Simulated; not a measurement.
A plane-wave DFT run (scalar-relativistic PAW potentials unless the input names others): input and command.

```yaml
crystal:
  lattice:
    - [2.8362844918, 0.0, 0.0]
    - [-1.4181422459, 2.4562944222, 0.0]
    - [0.0, 0.0, 38.7442989108]
  atoms:
    - { symbol: Al, position: [0.3333333334, 0.6666666667, 0.219387116] }
    - { symbol: Al, position: [0.0, 0.0, 0.2795388656] }
    - { symbol: Al, position: [0.6666666666, 0.3333333333, 0.3396906151] }
    - { symbol: Al, position: [0.0, 0.0, 0.3998423647] }
    - { symbol: Al, position: [0.3338636417, 0.6677272835, 0.459366043] }
    - { symbol: Al, position: [0.0003438799, 0.0006877599, 0.5192158442] }
    - { symbol: Al, position: [0.6666446235, 0.333289247, 0.5796810866] }
    - { symbol: Al, position: [0.0012757359, 0.0025514717, 0.6387791318] }
    - { symbol: Al, position: [0.3347317742, 0.6694635484, 0.6986860936] }
    - { symbol: C, position: [-0.3318539633, -0.6637079265, 0.7265603223] }
    - { symbol: H, position: [-0.3322712443, -0.6645424886, 0.7548388128] }
basis:
  ecutwfc: 420
kpoints:
  mp_grid: { grid: [12, 12, 1] }
hamiltonian:
  xc: b3-lyp
scf:
  occupations: { method: gaussian, width: 0.1 }
  max_iter: 75
output:
  forces: true
  eigenvalues: true
efield:
  axis: 3
  dipole_correction: true
  ramp_width: 0.04
```

```bash
dft run input.yaml --threads 1 --pin off --max-ram 2560MiB --backend cpu --events-out ev --progress --plain --runs-dir out
```

Problem. What is wrong with this input?

Solution. The program refuses it, because of an unknown functional (hamiltonian.xc: "pbesol" → "b3-lyp"; the functional meant is spelt b3lyp). With the sound run's settings it is accepted.

Abridged log:
```
Error: YAML parse error: error: line 23 column 7: hamiltonian.xc: unknown variant `b3-lyp`, expected one of `lda`, `lda-pw`, `pw92`, `pbe`, `pbesol`, `rpbe`, `revpbe`, `blyp`, `pbe0`, `revpbe0`, `b3lyp`, `b3lyp5`, `hse06`, `wpbeh`, `hiss`, `lc_wpbe`, `cam_b3lyp`, `hf`, `r2scan`, `r2scanh`, `r2scan0`, `r2scan50`
  --> <input>:23:7
   |
21 |   mp_grid: { grid: [12, 12, 1] }
22 | hamiltonian:
23 |   xc: b3-lyp
   |       ^ hamiltonian.xc: unknown variant `b3-lyp`, expected one of `lda`, `lda-pw`, `pw92`, `pbe`, `pbesol`, `rpbe`, `revpbe`, `blyp`, `pbe0`, `revpbe0`, `b3lyp`, `b3lyp5`, `hse06`, `wpbeh`, `hiss`, `lc_wpbe`, `cam_b3lyp`, `hf`, `r2scan`, `r2scanh`, `r2scan0`, `r2scan50`
24 | scf:
25 |   occupations: { method: gaussian, width: 0.1 }
   |
```